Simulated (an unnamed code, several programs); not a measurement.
K2PtC2 (P-3m1) from a database of computed structures, relaxed with PBE in the unnamed code (plane waves, PAW): the symmetry is P-3m1 (No. 164, trigonal); conventional cell a = 5.198 Å, c = 5.240 Å, 24.52 Å³ an atom. K has 6 C at 3.05–3.51 Å; Pt has 2 C at 1.98 Å; C has 1 C at 1.27 Å and 1 Pt at 1.98 Å and 6 K at 3.05–3.51 Å. The cell was then scaled with its shape and fractional coordinates held, which makes it stiffer than a relaxed compression. Spin-unpolarised throughout; all numbers are computed.

```tsv
V (Å³/atom)	E (meV/atom)
23.050	18.39
23.786	4.41
24.521	0.00
25.992	14.56
```

**Question.** Pass a cubic E = c₀ + c₁u + c₂u² + c₃u³, with u = V − 24.337 Å³, through these points.

**Answer.** c₀ = 0.28, c₁ = -2.963, c₂ = 7.919, c₃ = -0.5531 (meV and Å³).

**Question.** Where is the minimum, and what bulk modulus follows?

**Answer.** dE/du = 0 at u = +0.191, so V₀ = 24.53 Å³. B = V₀ d²E/dV² = 24.53 × (2c₂ + 6c₃u) = 24.53 × 15.205 = 373 meV/Å³, and 1 meV/Å³ is 0.16022 GPa: 60 GPa. A third-order Birch-Murnaghan fit to all five points gives 24.53 Å³ and 59 GPa.

**Question.** Predict the energy and the pressure at the withheld volume, 25.257 Å³.

**Answer.** With u = +0.920: E ≈ 3.83 meV and P = −dE/dV ≈ -1.63 GPa. The run gives 3.76 meV and, from its stress, -1.62 GPa.

Run times: 5 of the runs behind this (PBE single point; inputs of 5 atoms) needed 2.2 to 2.4 s of wall time each (median 2.3 s), on 2 threads of Arm Neoverse V1. Launch command: `dft run input.yaml --threads 2 --pin off --max-ram 3686MiB --backend cpu --events-out ev --progress --plain --runs-dir out`. The hosts were shared, and the unnamed code was a development build.
